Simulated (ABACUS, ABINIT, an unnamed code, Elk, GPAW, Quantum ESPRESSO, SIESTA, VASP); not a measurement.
# BiTe: programs and potentials compared

```
Bi Te
1.0
     2.42271    1.39875    3.31729
    -2.42271    1.39875    3.31729
     0.00000   -2.79750    3.31729
Bi Te
1 1
Direct
  0.50449 0.49986 0.49761
  0.99451 0.00737 0.00473
```

The cell comes from a database or a generator and needn't be the stable form of this composition.

Atoms were shifted at random by some hundredths of an Å from the given cell, which wasn't relaxed again for these runs.

Alike in all runs: task single point; functional PBE; k mesh 7 × 7 × 7; occupations fermi-dirac, width 0.05 eV; no spin polarisation; no spin-orbit coupling. Pressure is positive in compression and, in plane waves, holds the error of the finite cutoff, which the unnamed code's Pulay term estimates and takes out.

| program and potentials | plane-wave cutoff (eV) | notes | pressure (GPa) | largest force (eV/Å) | energy over the undisturbed cell (meV/atom) |
| --- | --- | --- | --- | --- | --- |
| SIESTA, files PseudoDojo sr-pbe-0.4.1-standard, DZP (energy shift 0.003 Ry; two zetas on semicore shells) | - | atomic basis; 15.5 valence electrons an atom on average | 1.04 | 0.128 | 1.51 |
| Elk, all-electron APW+lo, large basis | - | - | - | 0.096 | - |
| VASP, PBE PAW files Bi_d, Te, 520 eV | 520 | 10.5 valence electrons an atom on average | 0.14 | 0.095 | - |
| GPAW, GPAW PAW data sets (gpaw-data 1.2.1) | 600 | 10.5 valence electrons an atom on average | -0.01 | 0.092 | 1.12 |
| Quantum ESPRESSO, SSSP 1.3 efficiency PBE | 748 | 10.5 valence electrons an atom on average | -0.02 | 0.094 | 1.13 |
| ABACUS, PseudoDojo NC SR 0.4.1 PBE standard, plane waves | 1129 | 15.5 valence electrons an atom on average | 0.24 | 0.098 | 1.18 |
| ABINIT, JTH PAW PBE v2.0 | 599 | 10.5 valence electrons an atom on average | 0.12 | 0.095 | 1.15 |
| unnamed code, unnamed-code PAW (earlier soft set) | 420 | 15.5 valence electrons an atom on average | 0.21 | 0.095 | 1.14 |
| unnamed code, all-electron LAPW, scalar-relativistic | - | - | 0.21 | 0.095 | - |

Force on atom 2 (Te), eV/Å:

| program and potentials | x | y | z |
| --- | --- | --- | --- |
| SIESTA, files PseudoDojo sr-pbe-0.4.1-standard, DZP (energy shift 0.003 Ry; two zetas on semicore shells) | 0.110 | 0.061 | -0.021 |
| Elk, all-electron APW+lo, large basis | 0.083 | 0.046 | -0.014 |
| VASP, PBE PAW files Bi_d, Te, 520 eV | 0.082 | 0.045 | -0.013 |
| GPAW, GPAW PAW data sets (gpaw-data 1.2.1) | 0.080 | 0.044 | -0.013 |
| Quantum ESPRESSO, SSSP 1.3 efficiency PBE | 0.081 | 0.045 | -0.014 |
| ABACUS, PseudoDojo NC SR 0.4.1 PBE standard, plane waves | 0.085 | 0.047 | -0.014 |
| ABINIT, JTH PAW PBE v2.0 | 0.082 | 0.045 | -0.014 |
| unnamed code, unnamed-code PAW (earlier soft set) | 0.082 | 0.045 | -0.013 |
| unnamed code, all-electron LAPW, scalar-relativistic | 0.082 | 0.045 | -0.013 |

The pressure spans -0.02 (Quantum ESPRESSO, SSSP 1.3 efficiency PBE) to 1.04 GPa (SIESTA, files PseudoDojo sr-pbe-0.4.1-standard, DZP (energy shift 0.003 Ry; two zetas on semicore shells)), with all-electron results at 0.21. Rows in atomic bases carry the error of their basis and grid, which can be large.

The functional is the same throughout but for its coding, so the spread measures potentials, basis and numerics; runs on potential files found faulty are left out.

The restoring response to the small displacements is nearly independent of the potential: outside SIESTA, the largest force stays between 0.092 and 0.098 eV/Å, and the two all-electron codes agree closely. This is expected where valence p overlap governs the bonding and the deeper shells move almost rigidly with their nuclei. SIESTA gives a stiffer response in both force and energy. ABACUS uses the same pseudopotential family without this excess, which points to the orbital basis or integration grid rather than the potentials.

Pressure discriminates more sharply. The valence counts imply that Te 4d is frozen in the 10.5-electron sets, and all of these fall below the all-electron 0.21 GPa. Freezing that shell may contribute, but the spread among these sets shows that their construction or residual cutoff error matters too. Close agreement here does not establish the real lattice's stiffness or equilibrium volume, since spin-orbit coupling, absent throughout, can appreciably alter bonding through Bi 6p states.

Run times (inputs of 2 atoms): PBE single point in the unnamed code (2 runs), 14 to 66 s each on one thread. The times give a sense of scale. The hosts were shared, and the unnamed code was a development build. Quantum ESPRESSO was version 7.5.
